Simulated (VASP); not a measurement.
A run of VASP 6.6.1 is set up as follows.

INCAR

```
SYSTEM = InAgSe2
PREC = Accurate
ENCUT = 500
EDIFF = 1E-6
ISMEAR = 0
SIGMA = 0.05
LREAL = .False.
LASPH = .True.
NELM = 80
ALGO = Fast
ISIF = 2
LWAVE = .False.
LCHARG = .False.
GGA = PS
LUSE_VDW = .True.
IVDW_NL = 2
BPARAM = 20.0
CPARAM = 0.0093
LOPTICS = .True.
NBANDS = 58
NEDOS = 1000
CSHIFT = 0.1
```

The input KPOINTS:

```
Automatic mesh
0
Gamma
  6 6 6
  0 0 0
```

Contents of POSCAR:

```
InAgSe2
1.0
   -3.0450000000      3.0450000000      5.8350000000
    3.0450000000     -3.0450000000      5.8350000000
    3.0450000000      3.0450000000     -5.8350000000
In Ag Se
2 2 4
Direct
    0.2500000000      0.7500000000      0.5000000000
    0.5000000000      0.5000000000      0.0000000000
    0.7500000000      0.2500000000      0.5000000000
    0.0000000000      0.0000000000      0.0000000000
    0.1250000000      0.6250000000      0.0000000000
    0.8750000000      0.8750000000      0.5000000000
    0.6250000000      0.1250000000      0.0000000000
    0.3750000000      0.3750000000      0.5000000000
```

Potentials or basis: VASP PAW PBE potentials, release 64 (In, Ag, Se).

Command:

```sh
$ cat potpaw_PBE.64/In/POTCAR potpaw_PBE.64/Ag/POTCAR potpaw_PBE.64/Se/POTCAR > POTCAR
$ mpirun -np 1 vasp_std > vasp.out
```

(1) What does it give for the band gap on the k mesh?

(2) What does it give for the pressure?

(3) Predict the largest force.

Results:

(1) 0.13 eV, indirect (least direct gap 0.16 eV).

(2) 0.7 GPa.

(3) 0.152 eV/Å.

Caveat: the PAW data sets were made with another functional, which shifts forces and pressure a little; spin-orbit coupling is left out, which moves the levels of the heavy elements; the cell's inner coordinates are idealised or old, which leaves forces on the atoms.

Timing: the VASP run behind this (8 atoms in its input) took 20 min of wall time on one MPI rank of AMD EPYC 7R43 (Zen 3). The host was shared, so the time is rough.
